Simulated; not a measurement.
# Band structure of BPd2

```
B Pd
1.0
     4.69180    0.00000    0.00000
     0.00000    5.12710    0.00000
     0.00000    0.00000    3.10960
B Pd
2 4
Cartesian
  0.0000 0.0000 0.0000
  2.3459 2.5636 1.5548
  1.1729 1.7683 0.0000
  3.5188 3.3588 0.0000
  3.5188 0.7953 1.5548
  1.1729 4.3318 1.5548
```

Atoms are numbered in the order listed.

The cell comes from COD entry 1511294, which wasn't checked; take it as a given geometry.

Spin polarisation is left out, and whether a magnetic state lies lower isn't shown here.

Computed with DFT, PBE, all-electron LAPW, scalar-relativistic.

Sampling and basis: a Γ-centred 7×6×10 k mesh, Fermi–Dirac smearing of 0.05 eV, basis error target 1 meV/atom, no spin polarisation.

Points in fractions of the reciprocal vectors of this cell: Γ (0, 0, 0), X (0.5, 0, 0), S (0.5, 0.5, 0), Y (0, 0.5, 0), Z (0, 0, 0.5), U (0.5, 0, 0.5), R (0.5, 0.5, 0.5), T (0, 0.5, 0.5). The path joins them by straight lines in the order Γ–X–S–Y–Γ–Z–U–R–T; legs that retrace an earlier one aren't tabulated. Energies are in eV from the Fermi level.

Is there a gap?

none: bands cross the Fermi level, a metal.

List the levels between -14 and 8 eV at the symmetry points.


Γ: -10.76, -8.02, -6.82, -6.36, -6.07, -5.38, -5.21, -4.82, -4.27, -3.76, -3.66, -3.62, -3.57, -3.40, -3.39, -3.36, -3.21, -2.19, -1.80, -1.77, -1.74, -1.60, -0.18, 0.73, 1.55, 2.69, 2.78, 3.95, 6.58, 7.29
X: -9.53 (×2), -6.49 (×2), -5.38 (×2), -5.36 (×2), -4.27 (×2), -3.86 (×2), -3.31 (×2), -2.57 (×2), -2.39 (×2), -1.98 (×2), -1.70 (×2), -1.50 (×2), 2.27 (×2), 5.04 (×2), 6.84 (×2)
S: -9.24 (×2), -6.26 (×2), -5.34 (×2), -5.15 (×2), -4.57 (×2), -3.96 (×2), -3.56 (×2), -3.38 (×2), -2.50 (×2), -2.16 (×2), -2.15 (×2), -1.57 (×2), 4.20 (×2), 5.42 (×2), 7.82 (×2)
Y: -9.54 (×2), -5.97 (×2), -5.55 (×2), -5.22 (×2), -4.69 (×2), -3.76 (×2), -3.39 (×2), -3.04 (×2), -2.85 (×2), -2.61 (×2), -2.00 (×2), 0.76 (×2), 2.10 (×2), 4.97 (×2), 6.31 (×2)
Z: -8.65 (×2), -6.26 (×2), -5.20 (×2), -4.87 (×2), -4.63 (×2), -4.42 (×2), -3.79 (×2), -2.33 (×2), -1.96 (×2), -1.75 (×2), -1.50 (×2), 1.45 (×2), 1.65 (×2), 2.79 (×2), 6.38 (×2)
U: -8.60 (×2), -6.65 (×2), -5.17 (×2), -4.36 (×2), -4.31 (×2), -3.84 (×2), -3.71 (×2), -2.87 (×2), -2.18 (×2), -1.89 (×2), -1.81 (×2), 0.07 (×2), 2.86 (×2), 3.42 (×2), 5.46 (×2), 6.72 (×2)
R: -8.92 (×2), -5.96 (×2), -5.31 (×2), -5.00 (×2), -4.46 (×2), -3.95 (×2), -2.85 (×2), -2.23 (×2), -1.98 (×2), -1.89 (×2), -1.25 (×2), -1.15 (×2), 1.96 (×2), 1.99 (×2), 7.02 (×2)
T: -8.61 (×2), -6.99 (×2), -5.20 (×2), -4.98 (×2), -4.08 (×2), -3.80 (×2), -3.78 (×2), -2.15 (×2), -2.03 (×2), -1.55 (×2), -0.78 (×2), -0.41 (×2), 1.94 (×2), 2.40 (×2), 7.63 (×2), 7.88 (×2)

Timing: the run behind this (6 atoms in its input) took 2.2 min on 2 threads (processor not recorded). The program was a development build.
